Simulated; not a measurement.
MnHg, single point

The cell (2 atoms) is MnHg as a measured crystal structure (space group P4/mmm). Source: COD entry 1522568; the sample's temperature and pressure aren't taken into account, and it need not be the stable phase.

Computed with DFT, PBE, PAW, plane waves, scalar-relativistic.

Input:

```yaml
crystal:
  lattice:
    - [3.288, 0.0, 0.0]
    - [0.0, 3.288, 0.0]
    - [0.0, 0.0, 3.313]
  atoms:
    - { symbol: Hg, position: [0.0, 0.0, 0.0] }
    - { symbol: Mn, position: [0.5, 0.5, 0.5], spin: 4.5 }
magnetization:
  spin_polarized: true
hamiltonian:
  xc: pbe
  pseudopotentials: { kind: paw }
basis:
  ecutwfc: 420
kpoints:
  mp_grid: { grid: [7, 7, 7] }
scf:
  occupations: { method: fermi_dirac, width: 0.1 }
  lower_state_search: "off"
  algorithm: density_mixing
  max_iter: 80
  mixing: { algorithm: anderson, ndim: 1, beta: 0.2, preconditioner: kerker }
output:
  forces: true
  stress: true
```

The run was started with:
```sh
dft run input.yaml --threads 2 --pin off --max-ram 5120MiB --backend cpu --events-out ev --progress --plain --runs-dir out
```

What the program printed (shortened):

```
Pseudopotentials: kind: paw
Pseudopotential: Hg, paw, valence charge 20, recommended cutoff 420 eV (normal), Hg.paw
Pseudopotential: Mn, paw, valence charge 15, recommended cutoff 420 eV (normal), Mn.paw
Functional definition: PBE
Crystal: 2 atoms, lattice volume = 35.817 Å³
Basis set: ecut = 420 eV, 739 PW (Γ), exchange–correlation on 48×48×48 points (8 copies of the dense FFT grid, shifted against one another)
Bands: 24, of which v1, the nominal top of the filled ones, is band 18 counted from 1 (17 counted from 0)
Symmetry: 16 space group operations
Space group: P4/mmm (ITA 123), of the structure as read, at distance tolerance 3.3e-5 Å
Magnetic group: BNS 123.339 (UNI 999), of the structure as read, at distance tolerance 3.3e-5 Å
k-points: 40 of 343
Non-local potential: Hg, projectors of the file, l = 0: 3, l = 1: 2, l = 2: 2, l = 3: 1
Non-local potential: Mn, projectors of the file, l = 0: 3, l = 1: 2, l = 2: 3, l = 3: 1
Initial density: superposition of atomic densities (chi_scale 0.1, normalization cell)
Starting moments: Σ|m| = 4.5 μB on 1 of 2 sites
Initial wavefunctions: pseudopotential atomic-orbital guess
Functional: x = pbe(κ = 0.804, μ = 0.2195149727645171), c = pbe(β = 0.06672455060314922)
spin=Collinear: Kerker preconditioning applied to the charge; magnetization (m = ρ↑ − ρ↓) channel mixes plain (no charge-response kernel on spin).
SCF iter   1: F=—  HF=-17712.530673 eV  |F-HF|=—  |Δ(HF+E_count)|=         —  Δρ=8.04e-2 (↑3.50e-2 ↓8.04e-2)  dr2=5.55e0  dr2_m=2.81e-1  M=3.647 μB ∫|m|=3.823 μB  β_m=0.20  ethr=3.10e-3  ⟨swp⟩=4.2  Hψ=6923  notcnv=0
SCF iter   2: F=—  HF=-17711.965595 eV  |F-HF|=—  |Δ(HF+E_count)|=   5.65e-1  Δρ=4.70e-2 (↑2.06e-2 ↓4.70e-2)  dr2=1.76e0  dr2_m=1.83e-1  M=3.806 μB ∫|m|=3.994 μB  β_m=0.80  ethr=3.10e-3  ⟨swp⟩=2.1  Hψ=3038  notcnv=0  defer=25
Mixer restart at iter 2: flushing history
spin-set hold released at iteration 2 (the charge has settled, or the pull on large starting moments outlasts its swing): the magnetisation degrees of freedom join the quasi-Newton model from the next iteration; the mixer history was flushed
SCF iter   3: F=—  HF=-17711.810630 eV  |F-HF|=—  |Δ(HF+E_count)|=   1.55e-1  Δρ=2.18e-2 (↑1.58e-2 ↓2.18e-2)  dr2=8.67e-1  dr2_m=1.05e-2  M=3.779 μB ∫|m|=4.016 μB  β_m=0.80  ethr=3.10e-3  ⟨swp⟩=2.0  Hψ=2693  notcnv=0  defer=26
SCF iter   4: F=—  HF=-17711.729356 eV  |F-HF|=—  |Δ(HF+E_count)|=   8.13e-2  Δρ=1.36e-2 (↑1.29e-2 ↓1.36e-2)  dr2=4.70e-1  dr2_m=5.85e-4  M=3.787 μB ∫|m|=4.042 μB  β_m=0.80  ethr=2.48e-3  ⟨swp⟩=1.8  Hψ=2292  notcnv=0  defer=24
SCF iter   5: F=—  HF=-17711.688910 eV  |F-HF|=—  |Δ(HF+E_count)|=   4.04e-2  Δρ=1.04e-2 (↑1.04e-2 ↓1.02e-2)  dr2=2.77e-1  dr2_m=1.09e-4  M=3.802 μB ∫|m|=4.061 μB  β_m=0.80  ethr=1.34e-3  ⟨swp⟩=1.1  Hψ=2337  notcnv=0  defer=23
SCF iter   6: F=—  HF=-17711.665997 eV  |F-HF|=—  |Δ(HF+E_count)|=   2.29e-2  Δρ=8.46e-3 (↑8.46e-3 ↓8.24e-3)  dr2=1.74e-1  dr2_m=7.99e-5  M=3.814 μB ∫|m|=4.074 μB  β_m=0.80  ethr=7.93e-4  ⟨swp⟩=1.5  Hψ=2038  notcnv=0  defer=23
SCF iter   7: F=—  HF=-17711.651982 eV  |F-HF|=—  |Δ(HF+E_count)|=   1.40e-2  Δρ=6.99e-3 (↑6.99e-3 ↓6.85e-3)  dr2=1.13e-1  dr2_m=5.68e-5  M=3.823 μB ∫|m|=4.083 μB  β_m=0.80  ethr=4.98e-4  ⟨swp⟩=1.5  Hψ=2213  notcnv=0  defer=22
SCF iter   8: F=—  HF=-17711.643101 eV  |F-HF|=—  |Δ(HF+E_count)|=   8.88e-3  Δρ=5.84e-3 (↑5.84e-3 ↓5.78e-3)  dr2=7.57e-2  dr2_m=3.73e-5  M=3.830 μB ∫|m|=4.089 μB  β_m=0.80  ethr=3.24e-4  ⟨swp⟩=1.5  Hψ=2175  notcnv=0  defer=22
SCF iter   9: F=—  HF=-17711.637395 eV  |F-HF|=—  |Δ(HF+E_count)|=   5.71e-3  Δρ=4.92e-3 (↑4.92e-3 ↓4.91e-3)  dr2=5.15e-2  dr2_m=2.56e-5  M=3.836 μB ∫|m|=4.093 μB  β_m=0.80  ethr=2.16e-4  ⟨swp⟩=1.5  Hψ=2269  notcnv=0  defer=19
SCF iter  10: F=—  HF=-17711.633696 eV  |F-HF|=—  |Δ(HF+E_count)|=   3.70e-3  Δρ=4.20e-3 (↑4.18e-3 ↓4.20e-3)  dr2=3.55e-2  dr2_m=1.81e-5  M=3.840 μB ∫|m|=4.097 μB  β_m=0.80  ethr=1.47e-4  ⟨swp⟩=1.3  Hψ=1934  notcnv=0  defer=19
SCF iter  11: F=—  HF=-17711.631292 eV  |F-HF|=—  |Δ(HF+E_count)|=   2.40e-3  Δρ=3.60e-3 (↑3.57e-3 ↓3.60e-3)  dr2=2.48e-2  dr2_m=1.32e-5  M=3.843 μB ∫|m|=4.100 μB  β_m=0.80  ethr=1.01e-4  ⟨swp⟩=1.0  Hψ=1926  notcnv=0  defer=19
SCF iter  12: F=—  HF=-17711.629716 eV  |F-HF|=—  |Δ(HF+E_count)|=   1.58e-3  Δρ=3.10e-3 (↑3.06e-3 ↓3.10e-3)  dr2=1.75e-2  dr2_m=9.92e-6  M=3.846 μB ∫|m|=4.102 μB  β_m=0.80  ethr=7.08e-5  ⟨swp⟩=1.0  Hψ=1901  notcnv=0  defer=19
SCF iter  13: F=—  HF=-17711.628679 eV  |F-HF|=—  |Δ(HF+E_count)|=   1.04e-3  Δρ=2.68e-3 (↑2.63e-3 ↓2.68e-3)  dr2=1.24e-2  dr2_m=7.61e-6  M=3.848 μB ∫|m|=4.104 μB  β_m=0.80  ethr=4.99e-5  ⟨swp⟩=1.0  Hψ=1901  notcnv=0  defer=19
[... 26 iterations left out ...]
SCF iter  40: F=—  HF=-17711.626573 eV  |F-HF|=—  |Δ(HF+E_count)|=   1.31e-8  Δρ=5.82e-5 (↑5.60e-5 ↓5.82e-5)  dr2=4.21e-6  dr2_m=9.21e-9  M=3.861 μB ∫|m|=4.115 μB  β_m=0.80  ethr=1.59e-8  ⟨swp⟩=1.0  Hψ=1901  notcnv=0  defer=19
SCF iter  41: F=—  HF=-17711.626573 eV  |F-HF|=—  |Δ(HF+E_count)|=   2.48e-9  Δρ=5.06e-5 (↑4.87e-5 ↓5.06e-5)  dr2=3.19e-6  dr2_m=7.15e-9  M=3.861 μB ∫|m|=4.116 μB  β_m=0.80  ethr=1.20e-8  ⟨swp⟩=1.0  Hψ=1901  notcnv=0  defer=19
SCF iter  42: F=—  HF=-17711.626573 eV  |F-HF|=—  |Δ(HF+E_count)|=   3.63e-9  Δρ=4.40e-5 (↑4.24e-5 ↓4.40e-5)  dr2=2.42e-6  dr2_m=5.51e-9  M=3.861 μB ∫|m|=4.116 μB  β_m=0.80  ethr=9.11e-9  ⟨swp⟩=1.0  Hψ=1901  notcnv=0  defer=19
SCF iter  43: F=—  HF=-17711.626573 eV  |F-HF|=—  |Δ(HF+E_count)|=   6.90e-9  Δρ=3.83e-5 (↑3.70e-5 ↓3.83e-5)  dr2=1.84e-6  dr2_m=4.25e-9  M=3.861 μB ∫|m|=4.116 μB  β_m=0.80  ethr=6.91e-9  ⟨swp⟩=1.0  Hψ=1901  notcnv=0  defer=19
SCF iter  44: F=—  HF=-17711.626573 eV  |F-HF|=—  |Δ(HF+E_count)|=   8.29e-9  Δρ=3.34e-5 (↑3.22e-5 ↓3.34e-5)  dr2=1.39e-6  dr2_m=3.29e-9  M=3.861 μB ∫|m|=4.116 μB  β_m=0.80  ethr=5.25e-9  ⟨swp⟩=1.0  Hψ=1901  notcnv=0  defer=19
SCF iter  45: F=—  HF=-17711.626573 eV  |F-HF|=—  |Δ(HF+E_count)|=   8.56e-9  Δρ=2.91e-5 (↑2.81e-5 ↓2.91e-5)  dr2=1.06e-6  dr2_m=2.54e-9  M=3.861 μB ∫|m|=4.116 μB  β_m=0.80  ethr=3.98e-9  ⟨swp⟩=1.0  Hψ=1901  notcnv=0  defer=19
SCF iter  46: F=—  HF=-17711.626573 eV  |F-HF|=—  |Δ(HF+E_count)|=   8.18e-9  Δρ=2.53e-5 (↑2.45e-5 ↓2.53e-5)  dr2=8.06e-7  dr2_m=1.96e-9  M=3.861 μB ∫|m|=4.116 μB  β_m=0.80  ethr=3.03e-9  ⟨swp⟩=1.0  Hψ=1901  notcnv=0  defer=19
SCF iter  47: F=—  HF=-17711.626573 eV  |F-HF|=—  |Δ(HF+E_count)|=   7.45e-9  Δρ=2.21e-5 (↑2.13e-5 ↓2.21e-5)  dr2=6.14e-7  dr2_m=1.52e-9  M=3.861 μB ∫|m|=4.116 μB  β_m=0.80  ethr=2.30e-9  ⟨swp⟩=1.0  Hψ=1901  notcnv=0  defer=19
SCF iter  48: F=—  HF=-17711.626573 eV  |F-HF|=—  |Δ(HF+E_count)|=   6.59e-9  Δρ=1.92e-5 (↑1.86e-5 ↓1.92e-5)  dr2=4.67e-7  dr2_m=1.17e-9  M=3.861 μB ∫|m|=4.116 μB  β_m=0.80  ethr=1.75e-9  ⟨swp⟩=1.0  Hψ=1901  notcnv=0  defer=19
SCF iter  49: F=—  HF=-17711.626573 eV  |F-HF|=—  |Δ(HF+E_count)|=   5.67e-9  Δρ=1.68e-5 (↑1.62e-5 ↓1.68e-5)  dr2=3.56e-7  dr2_m=9.02e-10  M=3.861 μB ∫|m|=4.116 μB  β_m=0.80  ethr=1.33e-9  ⟨swp⟩=1.0  Hψ=1901  notcnv=0  defer=19
SCF iter  50: F=—  HF=-17711.626573 eV  |F-HF|=—  |Δ(HF+E_count)|=   4.82e-9  Δρ=1.46e-5 (↑1.41e-5 ↓1.46e-5)  dr2=2.71e-7  dr2_m=6.94e-10  M=3.861 μB ∫|m|=4.116 μB  β_m=0.80  ethr=1.02e-9  ⟨swp⟩=1.0  Hψ=1901  notcnv=0  defer=19
SCF iter  51: F=—  HF=-17711.626573 eV  |F-HF|=—  |Δ(HF+E_count)|=   4.02e-9  Δρ=1.28e-5 (↑1.24e-5 ↓1.28e-5)  dr2=2.07e-7  dr2_m=5.32e-10  M=3.861 μB ∫|m|=4.116 μB  β_m=0.80  ethr=7.75e-10  ⟨swp⟩=1.0  Hψ=1901  notcnv=0  defer=19
SCF iter  52: F=—  HF=-17711.626573 eV  |F-HF|=—  |Δ(HF+E_count)|=   3.35e-9  Δρ=1.11e-5 (↑1.08e-5 ↓1.11e-5)  dr2=1.58e-7  dr2_m=4.14e-10  M=3.861 μB ∫|m|=4.116 μB  β_m=0.80  ethr=5.91e-10  ⟨swp⟩=1.0  Hψ=1901  notcnv=0  defer=19
SCF iter  53: F=—  HF=-17711.626573 eV  |F-HF|=—  |Δ(HF+E_count)|=   2.73e-9  Δρ=9.72e-6 (↑9.41e-6 ↓9.72e-6)  dr2=1.21e-7  dr2_m=3.18e-10  M=3.861 μB ∫|m|=4.116 μB  β_m=0.80  ethr=4.51e-10  ⟨swp⟩=1.0  Hψ=1901  notcnv=0  defer=19
SCF iter  54: F=-17711.626573 eV  HF=-17711.626573 eV  |F-HF|=9.17e-9  |Δ(HF+E_count)|=   2.22e-9  Δρ=8.48e-6 (↑8.22e-6 ↓8.48e-6)  dr2=9.20e-8  dr2_m=2.46e-10  M=3.861 μB ∫|m|=4.116 μB  ethr=2.86e-10  ⟨swp⟩=2.5  Hψ=3753  notcnv=0
SCF 1 converged in 54 iterations: F = -17711.626573 eV  dr2 = 9.20e-8
  greatest PAW one-centre occupation: 1.003 electrons in one spin orbital (limit 2), on the Mn atom at site 1 (counted from 0), in its partial waves of l = 1
this state was not tested for a lower state beside it, because the mixer in use, unlike msr1, does not test its closes by its own steps (another_mixer; see scf.mixing.algorithm and scf.lower_state_search)
SCF converged after 54 iterations
Magnetization: 3.8612 μB (19.4306 up, 15.5694 down)
Absolute magnetization: 4.1202 μB (∫|ρ↑−ρ↓|, with the PAW one-centre terms)
Spin contamination: 0.1405 ħ² per cell (⟨S²⟩ above its minimum at these occupations)
Per-site moments (μB) at R_I (Å): [(-0.0260, 1.1775), (3.8344, 1.1775)]
Free energy (F): -17711.626573 eV
Harris-Foulkes:  -17711.626573 eV  (|F-HF|=9.17e-9)
Internal energy: -17711.582112 eV  (E = F + TS)
E sigma→0 (E₀):  -17711.604342 eV
Entropy (-TS):   -0.044461 eV (-22.230 meV/atom)
Fermi energy:    16.559376 eV
--- Per-component energies (eV) ---
  E_band       = -584.406249
  E_kinetic    = 905.190998
  E_local      = -4205.342012  (includes V_loc(G=0)·N_el)
  E_nonlocal   = 320.356903
  E_hartree    = 1774.176265
  E_xc         = -333.113932
  E_vxc        = -406.549166  (∫ρ·V_xc dr)
  E_paw        = -11248.628308  (= ΣΔE_a)
  E_vpaw       = -746.423978  (= ΣTr[D̂ρ^β])
  E_aug_tail   = 0.000934  (compensation charges beyond the density's cutoff)
  E_ewald      = -4924.222958
  E_smearing   = -0.044461  (= −TS)
  E_closure    = 0.000000  (closes the sum)
  Σ components = -17711.626573   (vs F -17711.626573, Δ=0.00e0)
--- Forces (eV/Å), atoms counted from 1 ---
  atom   1  Hg    -0.00000000     0.00000000     0.00000000
  atom   2  Mn     0.00000000     0.00000000     0.00000000
  max |Σ_I F_I| component: 3.43e-29 eV/Å
--- Stress (GPa, compression-positive) ---
        1.772938       0.000000       0.000000
        0.000000       1.772938       0.000000
        0.000000       0.000000       1.584826
  P = ⅓ Tr σ = 1.7102 GPa (17.102 kbar)
```

With one magnetic atom in the cell its copies can only be parallel; orders in a larger cell may lie lower. Only one magnetic start was run, with no search, so the state need not be the lowest.

The run took 6.4 s on 2 threads of Arm Neoverse V1, with other jobs on the host, peak memory 0.32 GiB.
